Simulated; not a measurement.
LaH3

Method: r²SCAN, scalar-relativistic; no spin polarisation; PAW, 500 eV, 12×12×12 k-mesh, Gaussian smearing of 0.05 eV. The datasets are the program's generated set soft_2.

```
H La
1.0
    -1.96362    1.96362    2.80153
     1.96362   -1.96362    2.80153
     1.96362    1.96362   -2.80153
H La
3 1
Cartesian
  0.0000 1.9636 1.4008
  1.9636 0.0000 1.4008
  0.0000 0.0000 2.8015
  0.0000 0.0000 0.0000
```

The chain of runs began from a structure of the Materials Project database, expanded in volume; all values here are this work's own. Such entries can be computed or ordered models and not known phases.

Cell and atoms are those of this level's equilibrium.

Elastic constants come from the stress of slightly strained cells with relaxed atoms, in GPa, Voigt order xx, yy, zz, yz, xz, xy in the Cartesian frame of the vectors above.

```
168.3  -2.2  78.5   0.0   0.0   0.0
 -2.2 168.3  78.5   0.0   0.0   0.0
 78.5  78.5  87.3   0.0   0.0   0.0
  0.0   0.0   0.0  85.1   0.0   0.0
  0.0   0.0   0.0   0.0  85.1   0.0
  0.0   0.0   0.0   0.0   0.0   6.4
```

Question: Work out the Voigt, Reuss and Hill moduli.

Answer: Voigt: K = (C11 + C22 + C33 + 2(C12 + C13 + C23))/9 = 82 GPa, G = (C11 + C22 + C33 − C12 − C13 − C23 + 3(C44 + C55 + C66))/15 = 53 GPa. Reuss, from the compliances S = C⁻¹: K = 81 GPa, G = 12.0 GPa. Hill means: K = 81 GPa, G = 33 GPa.

Question: And Young's modulus, Poisson's ratio, Pugh's ratio and the anisotropy?

Answer: E = 9KG/(3K + G) = 86 GPa, ν = (3K − 2G)/(6K + 2G) = 0.32, K/G = 2.50 (over the 1.75 that Pugh's rule, made for metals, takes as the line between brittle and ductile), universal anisotropy index 5G_V/G_R + K_V/K_R − 6 = 17.2. The eigenvalues of C are 6.4, 8.9, 85, 85, 170, 245 GPa, all positive.

Voigt's and Reuss's shear moduli differ by over a factor of two, so their mean gives no reliable sound velocity or Debye temperature.

The equation of state, an independent route, gives B0 = 81 GPa; its match is the Reuss value, 81 GPa, which holds for uniform pressure.

It ran for 96 s on 4 threads of Arm Neoverse V2, with other jobs on the host, peak memory 0.74 GiB.

For elements this heavy, spin–orbit coupling would shift levels and gaps; it isn't included here.
